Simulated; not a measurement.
Input and command of a calculation (plane waves; scalar-relativistic PAW potentials unless the input names others):

```yaml
crystal:
  lattice:
    - [3.3470468453, 0.0, 0.0]
    - [0.0, 3.3470468453, 0.0]
    - [0.0, 0.0, 11.0851255302]
  atoms:
    - { symbol: Nb, position: [0.5, 0.5, 0.0005728799] }
    - { symbol: Nb, position: [0.0, 0.5, 0.7505728799] }
    - { symbol: Nb, position: [0.0, 0.0, 0.5005728799] }
    - { symbol: Nb, position: [0.5, 0.0, 0.2505728799] }
    - { symbol: P, position: [0.0, 0.0, 0.0820556951] }
    - { symbol: P, position: [0.5, 0.0, 0.8320556951] }
    - { symbol: P, position: [0.5, 0.5, 0.5820556951] }
    - { symbol: P, position: [0.0, 0.5, 0.3320556951] }
basis:
  ecutwfc: 420
kpoints:
  mp_grid: { grid: [10, 10, 4] }
hamiltonian:
  xc: pbe
scf:
  occupations: { method: fermi_dirac, width: 0.3 }
  n_extra_bands: 0
  max_iter: 80
output:
  forces: true
  eigenvalues: true
  stress: true
relax:
  adjacent_minimum: "off"
  f_tol: 0.008
  max_steps: 40
```

```bash
dft run input.yaml --threads 1 --pin off --max-ram 2560MiB --backend cpu --events-out ev --progress --plain --runs-dir out
```

Task: Will this input run?

Result: The program refuses it, because of too few bands (scf.n_extra_bands: not typed → 0). Also changed, but not at fault: scf.occupations: {"method": "gaussian", "width": 0.1} → {"method": "fermi_dirac", "width": 0.3}. With the sound run's settings it is accepted.

Abridged log:
```
Error: inconsistent input (scf.n_extra_bands, scf.occupations.method): n_bands = 36 leaves no empty band above the 36 bands per channel that the deck's 72 electrons occupy, and the occupations search for the Fermi level (a smearing at a finite width, or tetrahedra): a level found among occupied bands alone can fill a metal as an insulator; raise scf.n_extra_bands until at least 37 bands are solved (omitted, it auto-derives to 51) (see scf.n_extra_bands in the input reference)
```